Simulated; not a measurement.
CO on a (001) slab of MoSe2 (R3m (No. 160)), 3 planes, outer planes Se (top) and Se (bottom), 1 a cell of 37.3 Å², relaxed and still whole (its atoms last):

```xyz
14
Lattice="6.5654 0.0000 0.0000 -3.2827 5.6858 0.0000 0.0000 0.0000 22.4916" Properties=species:S:1:pos:R:3 pbc="T T T"
Se    3.2827    1.8953    8.0000
Se    1.6413    4.7381    8.0000
Se    0.0000    1.8953    8.0000
Se   -1.6413    4.7381    8.0000
Mo    1.6415    2.8421    9.6743
Mo    3.2827    0.0010    9.6776
Mo   -1.6415    2.8421    9.6743
Mo    0.0000    0.0015    9.6739
Se    3.2827    1.8975   11.3517
Se    1.6441    4.7373   11.3480
Se    0.0000    1.8957   11.3517
Se   -1.6441    4.7373   11.3480
C     0.0000    5.2448   14.3254
O     0.0000    4.3087   14.9697
```

The calculation used DFT PBE+D3(BJ), scalar-relativistic, plane waves, PAW. Cutoff 420 eV; k points 3×3×1 on the computed 14-atom cell (Γ-centred); Gaussian smearing, width 0.05 eV; no spin polarisation. A dipole correction removes the field between periodic images along c.

It binds with 0.15 eV a molecule against the clean slab and the free molecule (no zero-point or thermal terms); its shortest contact is C–Se 3.44 Å. Take first-order desorption with no barrier to adsorption, no reaction on the face and an assumed prefactor of 10^13 s⁻¹.

Question: How long does a molecule stay at 473 K?

Answer: τ = ν⁻¹·exp(E/k_BT) with k_BT = 0.0408 eV: E/k_BT = 3.7, so τ ≈ 4×10^-12 s. At about one hit a site a second (10⁻⁶ mbar) the coverage is near τ × 1 s⁻¹, so a layer needs more than atmospheric pressure.

Question: Where does its peak lie in a desorption experiment heated at 2 K/s?

Answer: The peak obeys E/(k_B·T_p²) = (ν/β)·exp(−E/k_BT_p). Solving gives T_p ≈ 58 K (E/k_BT_p = 29.9). An error of 0.1 eV in E moves it by about 39 K, and larger molecules have larger prefactors, which lowers it.

Question: Is this physisorption or chemisorption?

Answer: The tightest contact, C–Se 3.44 Å, is 1.75 times the sum of covalent radii, and deformation and lateral interaction add up to 0.00 eV; under 0.01 e cross the plane between them. This is physisorption.

The reference crystal is a form of MoSe2, which isn't its usual structure.

Wall-clock times, where recorded: PBE+D3(BJ) single point (3 runs, 2 to 14 atoms), 1.5 to 20 s each on 4 threads; PBE+D3(BJ) cell relaxation (3 atoms), 42 s on one thread; PBE+D3(BJ) relaxation (4 runs, 2 to 14 atoms), 35 s to 5.2 min each on 1 to 4 threads. They ran on Arm Neoverse V1 or Arm Neoverse V2 (where recorded). Launch command of the longest: `dft run input.yaml --threads 4 --pin off --max-ram 10240MiB --backend cpu --events-out ev --progress --plain --runs-dir out`. This isn't a like-for-like benchmark. Some hosts were shared with other jobs. The program was a development build.
